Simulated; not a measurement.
**Calculated ⁴⁷Ti nuclear quadrupole resonance for Na2TiSi4O11**

Cell: a computed structure from the Materials Project (it need not be an observed phase), atoms as given.

```cif
data_Na2TiSi4O11
_symmetry_space_group_name_H-M 'I4/m'
_symmetry_Int_Tables_number 87
_cell_length_a 10.8862
_cell_length_b 10.8862
_cell_length_c 7.9014
_cell_angle_alpha 90.000
_cell_angle_beta 90.000
_cell_angle_gamma 90.000
loop_
_atom_site_label
_atom_site_type_symbol
_atom_site_symmetry_multiplicity
_atom_site_Wyckoff_symbol
_atom_site_fract_x
_atom_site_fract_y
_atom_site_fract_z
Na Na 8 h 0.3174 0.6339 0.0000
Ti Ti 4 e 0.0000 0.0000 0.2438
Si Si 16 i 0.4879 0.8085 0.6925
O15 O 16 i 0.4505 0.6775 0.7686
O16 O 16 i 0.3679 0.9015 0.6903
O20 O 8 h 0.4579 0.1961 0.5000
O27 O 2 b 0.0000 0.0000 0.5000
O35 O 2 a 0.0000 0.0000 0.0000
```

One atom of each set is listed; the run and its k-mesh use a cell of 36 atoms with edges of 8.65, 8.65, 8.65 Å.

The numbers come from a DFT calculation (r2SCAN, plane waves and PAW, scalar-relativistic, 500 eV cutoff, Γ-centred 3×3×3 k-points, Fermi–Dirac smearing 0.02 eV).

⁴⁷Ti: I = 5/2, Q = 302.0 mb (year-2017 value). Static lattice, zero field.

**Question.** At which frequencies do the ⁴⁷Ti NQR lines lie?

**Answer.** For I = 5/2 and η = 0 the lines are 3|C_Q|/20 and twice that; η pulls their ratio below 2.

```json
{"site": "Ti", "atoms": "2", "V_zz (10²¹ V/m²)": "-4.62", "C_Q (MHz)": "-33.7", "η": "0.00", "line frequencies (MHz)": "5.06, 10.1"}
```

**Question.** And for ⁴⁹Ti (I = 7/2, Q = 247.0 mb) on Ti?

**Answer.** C_Q scales with Q to -27.6 MHz, with lines at 1.97, 3.94, 5.91 MHz.

An axis of threefold or higher order runs through Ti, so V_zz lies along it and η is zero.

At this cell the r2SCAN pressure is -5 GPa, so with r2SCAN the cell would shrink if it were relaxed. The entry's cell may itself be off. The largest force is 0.4 eV/Å, so the atoms aren't at the calculated equilibrium and relaxing them would move these values.

The run behind this (36 atoms in its input) took 69 s of wall time on one thread of Intel Xeon Platinum 8488C (Sapphire Rapids), with a peak memory of 2.1 GiB. Launch command: `dft run input.yaml --threads 1 --pin off --max-ram 2560MiB --backend cpu --events-out ev --progress --plain --runs-dir out`. The host was shared, so the time is rough. The program was a development build.
